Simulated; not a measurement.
# HfZn2: properties at the relaxed cell

One table from this session's results is given with a row withheld; the runs are named, their logs left out.

Program: an electronic-structure code. Level of theory: DFT PBEsol, scalar-relativistic, plane waves, PAW. These are calculated values, not measurements.

1 further run of the same task is left out (set aside as unsound or not needed).

## The structure to begin with

It takes space group Fd-3m (No. 227, cubic). Conventional cell: a = 7.233 Å, b = 7.233 Å, c = 7.233 Å, α = 90.00°, β = 90.00°, γ = 90.00°. Hf (site symmetry -43m) has 12 Zn at 3.00 Å and 4 Hf at 3.13 Å in its first shell of neighbours. Zn (site symmetry -3m) is surrounded by 6 Zn at 2.56 Å and 6 Hf at 3.00 Å.

Structure file:

```cif
data_structure
_symmetry_space_group_name_H-M 'Fd-3m:1'
_symmetry_Int_Tables_number 227
_cell_length_a 7.2330
_cell_length_b 7.2330
_cell_length_c 7.2330
_cell_angle_alpha 90.000
_cell_angle_beta 90.000
_cell_angle_gamma 90.000
_cell_volume 378.41
loop_
_atom_site_label
_atom_site_type_symbol
_atom_site_symmetry_multiplicity
_atom_site_Wyckoff_symbol
_atom_site_fract_x
_atom_site_fract_y
_atom_site_fract_z
_atom_site_occupancy
Hf1 Hf 8 a 0.50000 0.00000 0.50000 1
Zn1 Zn 16 d 0.12500 0.62500 0.12500 1
```

It is the result of an earlier relaxation at this level (volume 15.77 Å³/atom; gap on the mesh: none (metal)).

The first run:

File input.yaml:

```yaml
crystal:
  lattice:
    - [0.0, 3.6165213099, 3.6165213099]
    - [3.6165213099, 0.0, 3.6165213099]
    - [3.6165213099, 3.6165213099, 0.0]
  atoms:
    - { symbol: Hf, position: [0.5, 0.5, 0.5] }
    - { symbol: Hf, position: [0.75, 0.75, 0.75] }
    - { symbol: Zn, position: [0.125, 0.125, 0.125] }
    - { symbol: Zn, position: [0.625, 0.125, 0.125] }
    - { symbol: Zn, position: [0.125, 0.125, 0.625] }
    - { symbol: Zn, position: [0.125, 0.625, 0.125] }
basis:
  ecutwfc: 420
kpoints:
  mp_grid: { grid: [8, 8, 8] }
  band_path:
    path:
      - [[0.0, 0.0, 0.0], [0.5, 0.0, 0.5], [0.625, 0.25, 0.625]]
      - [[0.375, 0.375, 0.75], [0.0, 0.0, 0.0], [0.5, 0.5, 0.5], [0.5, 0.25, 0.75], [0.5, 0.0, 0.5]]
    npoints: 14
hamiltonian:
  xc: pbesol
scf:
  occupations: { method: gaussian, width: 0.1 }
  n_extra_bands: 15
output:
  forces: true
  stress: true
  eigenvalues: true
  populations: true
  dos: { projected: true, de: 0.02, nscf_kmesh: { grid: [12, 12, 12] } }
  bader: true
  write_density: true
  write_potential: true
  elf: true
  volumetric_format: npy
```

On the command line:

```sh
$ dft run input.yaml --threads 1 --pin off --max-ram 2560MiB --backend cpu --events-out ev --progress --plain --runs-dir out
```

Among the steps run: Bands, states and charges; Point at V/V0 = 0.97; Volume × 1.03; Point at V/V0 = 0.94; The cell scaled to 1.06 of its volume.

One of the session's tables, all rows but one given; the rest of the session is left out.

It belongs to the step «Energy against volume». 

| volume (Å³/atom) | energy above the lowest point (meV/atom) | pressure (GPa) |
| --- | --- | --- |
| 14.821 | 24.6 | 8.80 |
| 15.294 | 5.8 | 4.05 |
| 15.767 | 0.0 | 0.00 |
| 16.240 | ? | ? |
| 16.713 | 19.8 | -6.38 |

**Question.** Estimate the row for volume (Å³/atom) = 16.240.

Worked estimate for «energy above the lowest point (meV/atom)». A straight line through the neighbours (15.767, 0.0) and (16.713, 19.8) gives 0.0 + (19.8 − 0.0) × (16.240 − 15.767) / (16.713 − 15.767) = 9.9; a parabola fitted to 3 rows on both sides gives 4.7.

The run gave: energy above the lowest point (meV/atom): 5.2; pressure (GPa): -3.45. In «energy above the lowest point (meV/atom)» the line misses by +4.7 and the parabola by -0.5.

Limits of these values: The projections leave out shells that the potentials don't hold, such as empty d states.

Wall time of the runs with 6 atoms in the input, where recorded: PBEsol single point (5 runs), 12 to 80 s each; PBEsol cell relaxation, 71 s. They ran on one thread of Arm Neoverse V1. This isn't a like-for-like benchmark. The hosts were shared, and the program was a development build.
